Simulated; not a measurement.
MgTe under changes of volume

One of the cells (32.423 Å³/atom); the others are scaled copies at fixed shape and fractional positions:

```
Te Mg
1.0
     4.52000    0.00000    0.00000
    -2.26000    3.91443    0.00000
     0.00000    0.00000    7.33000
Te Mg
2 2
Cartesian
  2.2600 1.3048 6.4870
  0.0000 2.6096 2.8220
  2.2600 1.3048 3.6650
  0.0000 2.6096 0.0000
```

* Program: an electronic-structure code
* Functional: PBEsol
* Potentials or basis: all-electron LAPW, scalar-relativistic
* Cutoff: 192 eV (chosen from the basis error)
* Basis error allowed: 0.002 eV/atom
* k mesh: 7 × 7 × 4
* Occupations: fermi-dirac, width 0.05 eV
* Spin: no spin polarisation

```csv
volume (Å³/atom),energy over the lowest point (meV/atom),pressure (GPa),gap on the mesh (eV),largest force (eV/Å)
30.477,33.37,4.0,2.72,0.261
31.126,?,?,?,?
31.774,9.39,2.0,2.53,0.236
32.423,3.06,1.1,2.43,0.225
33.071,0.04,0.4,2.35,0.214
33.720,0.00,-0.3,2.26,0.204
34.368,2.67,-1.0,2.18,0.194
```

Question: What does the run at 31.126 Å³/atom give?

Answer: Energy over the lowest point 19.37 meV/atom; pressure 3.0 GPa; gap on the mesh 2.62 eV; largest force 0.248 eV/Å.

Worked out: A Birch-Murnaghan fit of order 3 (a polynomial in V^(-2/3)) to the other rows has its minimum at 33.40 Å³/atom with B0 = V·E''(V) = 36 GPa and B' = 4.1 at fixed shape and positions, which overstates the stiffness. It gives 19.35 meV/atom at 31.126 Å³/atom, against the run's 19.37, and -dE/dV = 2.9 GPa, against 3.0. A straight line through the other rows of the gap, of slope -4.5 eV per unit of ln V (its deformation potential), gives 2.62 eV, against the run's 2.62.

Energies are extrapolated to zero smearing.

Caveats: spin-orbit coupling is left out, which moves the levels of the heavy elements; an odd mesh through Γ misses points on the zone boundary, where band edges often lie (some runs).

Cost: 7 timed runs behind this (PBEsol single point; inputs of 4 atoms) took 19 to 21 s of wall time each (median 19 s), on 2 threads of Arm Neoverse V1. Launch command: `dft run input.yaml --threads 2 --pin off --max-ram 6144MiB --backend cpu --events-out ev --progress --plain --runs-dir out`. The hosts were shared, so the times are rough. The program was a development build.
